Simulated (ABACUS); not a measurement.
# Nb (Im-3m) in ABACUS: a series of runs

Aim: see how the results for Nb move with the level of theory and the settings. Levels: PBEsol, BLYP, TASK. Tasks: single point, relaxation of cell and atoms.

All numbers are computed with ABACUS 3.10.1; they aren't measurements. Logs are shortened: lines on timing, memory, paths and dates and some standing lists are left out, and cuts for length are marked.

## 1. Starting point

It takes space group Im-3m (No. 229, cubic). The conventional cell has a = 3.328 Å, b = 3.328 Å, c = 3.328 Å, α = 90.00°, β = 90.00°, γ = 90.00°. Nb (site symmetry m-3m) is surrounded by 8 Nb at 2.88 Å.

## 2. Single point, PBEsol

Input file INPUT:

```
INPUT_PARAMETERS
suffix              Nb
calculation         scf
basis_type          pw
pseudo_dir          ./
latname             bcc
symmetry            1
dft_functional      pbesol
ecutwfc             82
pseudo_rcut         10
nspin               1
nbands              17
ks_solver           dav
smearing_method     fd
smearing_sigma      0.00367493
scf_thr             1e-08
scf_nmax            100
mixing_type         broyden
mixing_beta         0.7
cal_force           1
cal_stress          1
out_chg             1
out_pot             2
out_elf             1
```

Input file STRU:

```
ATOMIC_SPECIES
Nb 92.9064 Nb.upf

LATTICE_CONSTANT
6.2888195701

ATOMIC_POSITIONS
Direct

Nb
0.0
1
0.0000000000 0.0000000000 0.0000000000 1 1 1
```

Input file KPT:

```
K_POINTS
0
Gamma
9 9 9 0 0 0
```

Potentials or basis: PseudoDojo NC SR 0.4.1 PBE standard, plane waves.

Run with:

```
OMP_NUM_THREADS=1 mpirun -np 4 abacus > log
```

running log:

```text
ABACUS v3.10.1

               Atomic-orbital Based Ab-initio Computation at UStc

 ------------------------------------------------------------------------------------

 READING GENERAL INFORMATION
                           global_out_dir = OUT.Nb/
                           global_in_card = INPUT
                               pseudo_dir = ./
                              orbital_dir =
                                    DSIZE = 4
                                    GSIZE = 1

 READING UNITCELL INFORMATION
                                    ntype = 1
                  lattice constant (Bohr) = 6.28882
              lattice constant (Angstrom) = 3.3279

 READING ATOM TYPE 1
                               atom label = Nb
                      L=0, number of zeta = 1
                      L=1, number of zeta = 1
                      L=2, number of zeta = 1
             number of atom for this type = 1

                        TOTAL ATOM NUMBER = 1
DIRECT COORDINATES
    atom                   x                   y                   z     mag                  vx                  vy                  vz
taud_Nb1            0.0000000000        0.0000000000        0.0000000000  0.0000        0.0000000000        0.0000000000        0.0000000000

                          Volume (Bohr^3) = 124.359
                             Volume (A^3) = 18.4281

 Lattice vectors: (Cartesian coordinate: in unit of a_0)
                 +0.5                +0.5                +0.5
                 -0.5                +0.5                +0.5
                 -0.5                -0.5                +0.5
 Reciprocal vectors: (Cartesian coordinate: in unit of 2 pi/a_0)
                   +1                  -0                  +1
                   -1                  +1                  -0
                   +0                  -1                  +1
 The esolver type has been set to : ksdft_pw

                PAO radial cut off (Bohr) = 10

 Read in pseudopotential file is Nb.upf
                     pseudopotential type = NC
          exchange-correlation functional = PBE
                 nonlocal core correction = 1
                        valence electrons = 13
                                     lmax = 2
                           number of zeta = 4
                     number of projectors = 6
                           L of projector = 0
                           L of projector = 0
                           L of projector = 1
                           L of projector = 1
                           L of projector = 2
                           L of projector = 2
 XC functional updated to : pbesol
          exchange-correlation functional = PBESOL
     initial pseudo atomic orbital number = 10

 SETUP THE ELECTRONS NUMBER
[... 147 lines left out ...]
 --------------- sum -------------------
        4            249           2491

 SETUP NONLOCAL PSEUDOPOTENTIALS IN PLANE WAVE BASIS
 Nb non-local projectors:
 projector 1 L=0
 projector 2 L=0
 projector 3 L=1
 projector 4 L=1
 projector 5 L=2
 projector 6 L=2
      TOTAL NUMBER OF NONLOCAL PROJECTORS = 18

 Init Non-Local PseudoPotential table :
 Init Non-Local-Pseudopotential done.

                                     npwx = 390

 Make real space PAO into reciprocal space.
       max mesh points in Pseudopotential = 1001
     dq(describe PAO in reciprocal space) = 0.01
                                    max q = 1091

 number of pseudo atomic orbitals for Nb is 4
WARNING: norm of atomic wavefunction # 3 of atomic type Nb is 0.999884, renormalized
WARNING: norm of atomic wavefunction # 4 of atomic type Nb is 0.999302, renormalized

 -------------------------------------------
 SELF-CONSISTENT
 -------------------------------------------
                                 init_chg = atomic

 PW ALGORITHM --------------- ION=   1  ELEC=   1--------------------------------
 Notice: Threshold on eigenvalues was too large.
 hsover_error=0.13 > DRHO=0.103962
 Origin diag ethr = 0.01
 New diag ethr = 0.00079971

 Density error is 0.104421197806
                          Error Threshold = 0.000799710068493
----------------------------------------------------------
     Energy           Rydberg                 eV
----------------------------------------------------------
 E_KohnSham     -124.3402735755      -1691.7362115061
 E_Harris       -126.2997852667      -1718.3967358032
 E_Fermi        1.3298512385         18.0935543360
----------------------------------------------------------
[... 51 lines left out ...]
 Density error is 2.85635278135e-09
                          Error Threshold = 3.09450217717e-10
----------------------------------------------------------
     Energy           Rydberg                 eV
----------------------------------------------------------
 E_KohnSham     -124.3621678747      -1692.0340987288
 E_KS(sigma->0) -124.3617193464      -1692.0279961881
 E_Harris       -124.3622007828      -1692.0345464655
 E_band         -5.2652536515        -71.6374510751
 E_one_elec     -15.7872594324       -214.7966840852
 E_Hartree      15.1006119011        205.4543651419
 E_xc           -25.8771835429       -352.0771443758
 E_Ewald        -97.7974397439       -1330.6024303284
 E_entropy(-TS) -0.0008970566        -0.0122050812
 E_descf        0.0000000000         0.0000000000
 E_exx          0.0000000000         0.0000000000
 E_Fermi        1.2785602391         17.3957044876
----------------------------------------------------------

 charge density convergence is achieved
 final etot is -1692.0340987 eV
 EFERMI = 17.395704488 eV
The vacuum level is 16.624805543 eV

 STATE ENERGY(eV) AND OCCUPATIONS    NSPIN == 1
 1/35 kpoint (Cartesian) = 0.0000 0.0000 0.0000 (384 pws)
       1       -36.8314     0.00274348
       2       -12.2282     0.00274348
       3       -12.2282     0.00274348
       4       -12.2282     0.00274348
       5        11.5114     0.00274348
       6        17.7569    1.99642e-06
[... 9 lines left out ...]
      16        44.8905        0.00000
[... 82 lines left out ...]
       4       -12.2674      0.0658436
       5        12.8466      0.0658436
       6        17.1286      0.0655303
[... 9 lines left out ...]
      16        41.2419        0.00000
      17        45.9919        0.00000

[... levels at 29 further k points ...]

------------------------------------------------------------------------------------------
 TOTAL-FORCE (eV/Angstrom)
------------------------------------------------------------------------------------------
                       Nb1         0.0000000000         0.0000000000         0.0000000000
------------------------------------------------------------------------------------------

----------------------------------------------------------------
 TOTAL-STRESS (KBAR)
----------------------------------------------------------------
       -85.7933605878         0.0000000000         0.0000000000
         0.0000000000       -85.7933605878         0.0000000000
         0.0000000000         0.0000000000       -85.7933605878
----------------------------------------------------------------
 TOTAL-PRESSURE: -85.793361 KBAR

 --------------------------------------------
 !FINAL_ETOT_IS -1692.0340987287502230 eV
 --------------------------------------------
```

It took 2.5 s on 4 MPI ranks of Intel Xeon Platinum 8375C at 2.90GHz (Ice Lake), shared host; peak memory 0.24 GiB.

Results:

```
Free energy            : -1692.0341 eV
Pressure               : -8.6 GPa
Band gap on the k mesh : none (metal or under the smearing width)
```

Caveat: the potentials were made for another functional, which shifts forces and pressure.

## 3. Relaxation of cell and atoms, PBEsol

Input file run_abacus.py:

```python
"""Relaxation by an ASE optimiser with ABACUS as a small file-based calculator."""
import re
import subprocess
import numpy as np
from ase.calculators.calculator import Calculator, all_changes
from ase.filters import FrechetCellFilter
from ase.io import read
from ase.optimize import BFGS
from ase.stress import full_3x3_to_voigt_6_stress
from ase.units import Bohr, GPa

atoms = read("Nb.cif")
atoms = atoms[(-atoms.numbers).argsort(kind="stable")]  # ABACUS lists atoms element by element
pseudo = {'Nb': 'Nb.upf'}
orbital = {}
magmoms = None
kmesh = [9, 9, 9]
params = {
    'suffix': 'Nb',
    'calculation': 'scf',
    'basis_type': 'pw',
    'pseudo_dir': './',
    'symmetry': 1,
    'dft_functional': 'pbesol',
    'ecutwfc': 82,
    'pseudo_rcut': 10,
    'nspin': 1,
    'nbands': 11,
    'ks_solver': 'dav',
    'smearing_method': 'fd',
    'smearing_sigma': 0.00367493,
    'scf_thr': 1e-08,
    'scf_nmax': 100,
    'mixing_type': 'broyden',
    'mixing_beta': 0.7,
    'cal_force': 1,
    'cal_stress': 1,
    'kpar': 4,
}

def write_input(atoms):
    symbols = atoms.get_chemical_symbols()
    elements = list(dict.fromkeys(symbols))
    lines = ["ATOMIC_SPECIES"] + [f"{e} {atoms.get_masses()[symbols.index(e)]:.4f} {pseudo[e]}" for e in elements]
    if orbital:
        lines += ["", "NUMERICAL_ORBITAL"] + [orbital[e] for e in elements]
    lines += ["", "LATTICE_CONSTANT", f"{1 / Bohr:.10f}", "", "LATTICE_VECTORS"]
    lines += [" ".join(f"{x:.10f}" for x in v) for v in atoms.cell]
    lines += ["", "ATOMIC_POSITIONS", "Direct"]
    for e in elements:
        lines += ["", e, "0.0", str(symbols.count(e))]
        for i, p in enumerate(atoms.get_scaled_positions(wrap=False)):
            if symbols[i] == e:
                mag = "" if magmoms is None else " mag " + " ".join(str(x) for x in (magmoms[i] if isinstance(magmoms[i], list) else [magmoms[i]]))
                lines.append(" ".join(f"{x:.10f}" for x in p) + " 1 1 1" + mag)
    open("STRU", "w").write("\n".join(lines) + "\n")
    open("KPT", "w").write("K_POINTS\n0\nGamma\n%d %d %d 0 0 0\n" % tuple(kmesh))
    open("INPUT", "w").write("INPUT_PARAMETERS\n" + "".join(f"{k:<20s}{v}\n" for k, v in params.items()))

class Abacus(Calculator):
    implemented_properties = ["energy", "free_energy", "forces", "stress"]

    def calculate(self, atoms=None, properties=("energy",), system_changes=all_changes):
        super().calculate(atoms, properties, system_changes)
        write_input(self.atoms)
        subprocess.run(['mpirun', '-np', '4', 'abacus'], check=True)
        log = open("OUT.Nb/running_scf.log").read()
        if "charge density convergence is achieved" not in log:
            raise RuntimeError("SCF not converged")
        rows = lambda title, n: np.array([l.split()[-3:] for l in log.split(title)[-1].split("\n")[2:2 + n]], float)
        energy = float(re.findall(r"FINAL_ETOT_IS (\S+)", log)[-1])
        stress = -rows("TOTAL-STRESS", 3) / 10 * GPa  # ABACUS prints kbar, compression positive
        self.results = dict(energy=energy, free_energy=energy, forces=rows("TOTAL-FORCE", len(self.atoms)), stress=full_3x3_to_voigt_6_stress(stress))

atoms.calc = Abacus()
opt = BFGS(FrechetCellFilter(atoms), logfile="opt.log", trajectory="relax.traj")
print("optimiser converged:", opt.run(fmax=0.03, steps=60))
```

Input file Nb.cif:

```cif
data_Nb
_cell_length_a 2.88204594
_cell_length_b 2.88204594
_cell_length_c 2.88204594
_cell_angle_alpha 109.47122063
_cell_angle_beta 109.47122063
_cell_angle_gamma 109.47122063
_space_group_name_H-M_alt 'P1'
_space_group_name_Hall 'P 1'
_space_group_IT_number 1
loop_
_space_group_symop_operation_xyz
'x,y,z'
loop_
_atom_site_label
_atom_site_type_symbol
_atom_site_symmetry_multiplicity
_atom_site_Wyckoff_symbol
_atom_site_fract_x
_atom_site_fract_y
_atom_site_fract_z
_atom_site_occupancy
Nb1 Nb 1 a 0.0000000000 0.0000000000 0.0000000000 1
```

Potentials or basis: PseudoDojo NC SR 0.4.1 PBE standard, plane waves.

Run with:

```
OMP_NUM_THREADS=1 python run_abacus.py > log
```

It took 4.3 s on 4 MPI ranks of Intel Xeon Platinum 8375C at 2.90GHz (Ice Lake), shared host; peak memory 0.36 GiB.

The run converged. Its results:

- Free energy: -1692.0598 eV
- Relaxed volume: 17.49 Å³/atom
- Relaxed cell: a = 2.832 Å, b = 2.832 Å, c = 2.832 Å, α = 109.47°, β = 109.47°, γ = 109.47°
- Space group after relaxing (to 0.05 Å): Im-3m (No. 229)
- Energy gained by relaxing: 25.7 meV/atom
- Ionic steps: 3
- Pressure after relaxing: 0.1 GPa
- Band gap on the k mesh: none (metal or under the smearing width)

The path:
```
step  energy change (eV)  largest force (eV/Å)  pressure (GPa)  volume (Å³)
   1              0.0000                0.0000           -8.58        18.43
   2             -0.0248                0.0000           -1.71        17.66
   3             -0.0257                0.0000            0.09        17.49
```

Final structure:
```xyz
1
Lattice="2.8323 0.0000 0.0000 -0.9441 2.6703 0.0000 -0.9441 -1.3351 2.3125" Properties=species:S:1:pos:R:3 pbc="T T T"
Nb    0.0000    0.0000    0.0000
```

Levels at points of the mesh, in eV from the Fermi level:
```csv
k point,band 2,band 3,band 4,band 5,band 6,band 7,band 8,band 9
"(0.00, 0.00, 0.00)",-29.46,-29.46,-29.46,-5.98,0.33,0.33,0.33,3.34
```

Caveat: the potentials were made for another functional, which shifts forces and pressure.

## 4. Single point, BLYP

Input file run_abacus.py:

```python
"""ABACUS run from a structure file: ASE reads it, the script writes STRU, KPT and INPUT."""
import re
import subprocess
import spglib
from ase import Atoms
from ase.io import read
from ase.units import Bohr

atoms = read("Nb.cif")
cell, frac, numbers = spglib.standardize_cell((atoms.cell[:], atoms.get_scaled_positions(), atoms.numbers), to_primitive=True, symprec=1e-4)
atoms = Atoms(numbers=numbers, cell=cell, scaled_positions=frac, pbc=True)  # the primitive cell
atoms = atoms[(-atoms.numbers).argsort(kind="stable")]  # ABACUS lists atoms element by element
pseudo = {'Nb': 'Nb.upf'}
orbital = {'Nb': 'Nb_confined-atom_7au_3s2p2d1f.orb'}
magmoms = None
kmesh = [10, 10, 10]
params = {
    'suffix': 'Nb',
    'calculation': 'scf',
    'basis_type': 'lcao',
    'pseudo_dir': './',
    'orbital_dir': './',
    'symmetry': 1,
    'dft_functional': 'GGA_X_B88+GGA_C_LYP',
    'ecutwfc': 100,
    'pseudo_rcut': 10,
    'nspin': 1,
    'nbands': 17,
    'ks_solver': 'genelpa',
    'smearing_method': 'fd',
    'smearing_sigma': 0.00367493,
    'scf_thr': 1e-07,
    'scf_nmax': 100,
    'mixing_type': 'broyden',
    'mixing_beta': 0.7,
    'cal_force': 1,
    'cal_stress': 1,
    'out_mul': 1,
    'out_chg': 1,
}

symbols = atoms.get_chemical_symbols()
elements = list(dict.fromkeys(symbols))
lines = ["ATOMIC_SPECIES"] + [f"{e} {atoms.get_masses()[symbols.index(e)]:.4f} {pseudo[e]}" for e in elements]
if orbital:
    lines += ["", "NUMERICAL_ORBITAL"] + [orbital[e] for e in elements]
lines += ["", "LATTICE_CONSTANT", f"{1 / Bohr:.10f}", "", "LATTICE_VECTORS"]
lines += [" ".join(f"{x:.10f}" for x in v) for v in atoms.cell]
lines += ["", "ATOMIC_POSITIONS", "Direct"]
for e in elements:
    lines += ["", e, "0.0", str(symbols.count(e))]
    for i, p in enumerate(atoms.get_scaled_positions(wrap=False)):
        if symbols[i] == e:
            mag = "" if magmoms is None else " mag " + " ".join(str(x) for x in (magmoms[i] if isinstance(magmoms[i], list) else [magmoms[i]]))
            lines.append(" ".join(f"{x:.10f}" for x in p) + " 1 1 1" + mag)
open("STRU", "w").write("\n".join(lines) + "\n")
open("KPT", "w").write("K_POINTS\n0\nGamma\n%d %d %d 0 0 0\n" % tuple(kmesh))
open("INPUT", "w").write("INPUT_PARAMETERS\n" + "".join(f"{k:<20s}{v}\n" for k, v in params.items()))

done = subprocess.run(['mpirun', '-np', '4', 'abacus'])
if done.returncode:
    raise SystemExit(done.returncode)
log = open("OUT.Nb/running_scf.log").read()
print("final energy (eV):", re.findall(r"FINAL_ETOT_IS (\S+)", log))
```

Input file Nb.cif:

```cif
data_Nb
_cell_length_a 3.32790000
_cell_length_b 3.32790000
_cell_length_c 3.32790000
_cell_angle_alpha 90.00000000
_cell_angle_beta 90.00000000
_cell_angle_gamma 90.00000000
_space_group_name_H-M_alt 'Im-3m'
_space_group_name_Hall '-I 4 2 3'
_space_group_IT_number 229
loop_
_space_group_symop_operation_xyz
'x,y,z'
'-x,-y,-z'
'-y,x,z'
'y,-x,-z'
'-x,-y,z'
'x,y,-z'
'y,-x,z'
'-y,x,-z'
'x,-y,-z'
'-x,y,z'
'-y,-x,-z'
'y,x,z'
'-x,y,-z'
'x,-y,z'
'y,x,-z'
'-y,-x,z'
'z,x,y'
'-z,-x,-y'
'z,-y,x'
'-z,y,-x'
'z,-x,-y'
'-z,x,y'
'z,y,-x'
'-z,-y,x'
'-z,x,-y'
'z,-x,y'
'-z,-y,-x'
'z,y,x'
'-z,-x,y'
'z,x,-y'
'-z,y,x'
'z,-y,-x'
'y,z,x'
'-y,-z,-x'
'x,z,-y'
'-x,-z,y'
'-y,z,-x'
'y,-z,x'
'-x,z,y'
'x,-z,-y'
'-y,-z,x'
'y,z,-x'
'-x,-z,-y'
'x,z,y'
'y,-z,-x'
'-y,z,x'
'x,-z,y'
'-x,z,-y'
'x+1/2,y+1/2,z+1/2'
'-x+1/2,-y+1/2,-z+1/2'
'-y+1/2,x+1/2,z+1/2'
'y+1/2,-x+1/2,-z+1/2'
'-x+1/2,-y+1/2,z+1/2'
'x+1/2,y+1/2,-z+1/2'
'y+1/2,-x+1/2,z+1/2'
'-y+1/2,x+1/2,-z+1/2'
'x+1/2,-y+1/2,-z+1/2'
'-x+1/2,y+1/2,z+1/2'
'-y+1/2,-x+1/2,-z+1/2'
'y+1/2,x+1/2,z+1/2'
'-x+1/2,y+1/2,-z+1/2'
'x+1/2,-y+1/2,z+1/2'
'y+1/2,x+1/2,-z+1/2'
'-y+1/2,-x+1/2,z+1/2'
'z+1/2,x+1/2,y+1/2'
'-z+1/2,-x+1/2,-y+1/2'
'z+1/2,-y+1/2,x+1/2'
'-z+1/2,y+1/2,-x+1/2'
'z+1/2,-x+1/2,-y+1/2'
'-z+1/2,x+1/2,y+1/2'
'z+1/2,y+1/2,-x+1/2'
'-z+1/2,-y+1/2,x+1/2'
'-z+1/2,x+1/2,-y+1/2'
'z+1/2,-x+1/2,y+1/2'
'-z+1/2,-y+1/2,-x+1/2'
'z+1/2,y+1/2,x+1/2'
'-z+1/2,-x+1/2,y+1/2'
'z+1/2,x+1/2,-y+1/2'
'-z+1/2,y+1/2,x+1/2'
'z+1/2,-y+1/2,-x+1/2'
'y+1/2,z+1/2,x+1/2'
'-y+1/2,-z+1/2,-x+1/2'
'x+1/2,z+1/2,-y+1/2'
'-x+1/2,-z+1/2,y+1/2'
'-y+1/2,z+1/2,-x+1/2'
'y+1/2,-z+1/2,x+1/2'
'-x+1/2,z+1/2,y+1/2'
'x+1/2,-z+1/2,-y+1/2'
'-y+1/2,-z+1/2,x+1/2'
'y+1/2,z+1/2,-x+1/2'
'-x+1/2,-z+1/2,-y+1/2'
'x+1/2,z+1/2,y+1/2'
'y+1/2,-z+1/2,-x+1/2'
'-y+1/2,z+1/2,x+1/2'
'x+1/2,-z+1/2,y+1/2'
'-x+1/2,z+1/2,-y+1/2'
loop_
_atom_site_label
_atom_site_type_symbol
_atom_site_symmetry_multiplicity
_atom_site_Wyckoff_symbol
_atom_site_fract_x
_atom_site_fract_y
_atom_site_fract_z
_atom_site_occupancy
Nb1 Nb 2 a 0.0000000000 0.0000000000 0.0000000000 1
```

Potentials or basis: PseudoDojo NC SR 0.5 PBE standard, DZP LCAO (the cutoffs set its grid).

Run with:

```
OMP_NUM_THREADS=1 python run_abacus.py > log
```

Wall time 5.7 s (4 MPI ranks of Intel Xeon Platinum 8259CL at 2.50GHz (Skylake/Cascade Lake), shared host); peak memory 0.36 GiB.

The run converged. Its results:

```yaml
Free_energy: -1691.0795 eV
Pressure: 4.0 GPa
Band_gap_on_the_k_mesh: none (metal or under the smearing width)
```

Levels at points of the mesh, in eV from the Fermi level:
```
           k point  band 2  band 3  band 4  band 5  band 6  band 7  band 8  band 9  band 10  band 11
(0.00, 0.00, 0.00)  -29.83  -29.83  -29.83   -5.70    0.26    0.26    0.26    3.10     3.10    14.41
(0.50, 0.50, 0.00)  -31.09  -30.23  -29.84   -3.61   -1.67    2.40    3.11    3.75     6.03    11.69
(0.50, 0.50, 0.50)  -30.70  -30.70  -30.70   -3.59   -3.59    5.30    5.30    5.30     9.08     9.08
```

Caveat: the atomic orbitals were generated for these runs and aren't a published set; the potentials were made for another functional, which shifts forces and pressure; the basis of atomic orbitals isn't converged, which shifts pressures, moduli and gaps.

(Part 1 of 2 ends here.)
